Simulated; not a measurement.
## Rh2O3: O-17 NMR of the central transition

Cell: a Materials Project structure (computed, not necessarily an observed phase) whose atoms were relaxed with PBE, the cell held.

Space group R-3c:H (No. 167); a = 5.1432, c = 13.8875 Å, γ = 120.00°.

```
site  Wyckoff  site symmetry       x       y       z
  Rh      12c             3.  0.0000  0.0000  0.3495
   O      18e             .2  0.6334  0.6667  0.9167
```

One atom of each set is listed; the run and its k-mesh use a cell of 10 atoms with edges of 5.50, 5.50, 5.50 Å.

The numbers come from a DFT calculation (PBE, plane waves and PAW, scalar-relativistic, 420 eV cutoff, Γ-centred 6×6×6 k-points, Fermi–Dirac smearing 0.01 eV).

O-17 has I = 5/2 and Q = -25.58 mb (Pyykkö 2018); at 16.4 T its Larmor frequency is ν₀ = 94.7 MHz. Only the quadrupole interaction is simulated: positions count from each site's isotropic chemical shift, and J coupling is left out, as are shift anisotropy and dipolar coupling, which fast spinning averages.

(1) What does the O-17 spectrum (fast magic-angle spinning) show for each site?

## Answers

(1) 

```json
{"site": "O", "first shell": "4 Rh at 2.03–2.07 Å", "C_Q (MHz)": "3.27", "η": "0.27", "P_Q (MHz)": "3.31", "δ_QIS (ppm)": "-7.34", "breadth (kHz)": "1.59"}
```

δ_QIS = −(ν_Q²/30ν₀²)[I(I+1) − 3/4](1 + η²/3) × 10⁶ ppm with ν_Q = 3|C_Q|/[2I(2I−1)]; it falls as 1/B₀² in ppm, and the breadth as 1/B₀ in kHz.

At this cell the PBE pressure is 5 GPa, so with PBE the cell would grow if it were relaxed. The entry's cell may itself be off. Without spin–orbit coupling (the program notes it for Rh) the gradients can shift by some per cent, and by up to a factor of two, as the program warns.

Run time: the run behind this (10 atoms in its input) took 24 s of wall time on one thread of Arm Neoverse V2, with a peak memory of 0.5 GiB. Launch command: `dft run input.yaml --threads 1 --pin off --max-ram 3072MiB --backend cpu --events-out ev --progress --plain --runs-dir out`. The host was shared, so the time is rough. The program was a development build.
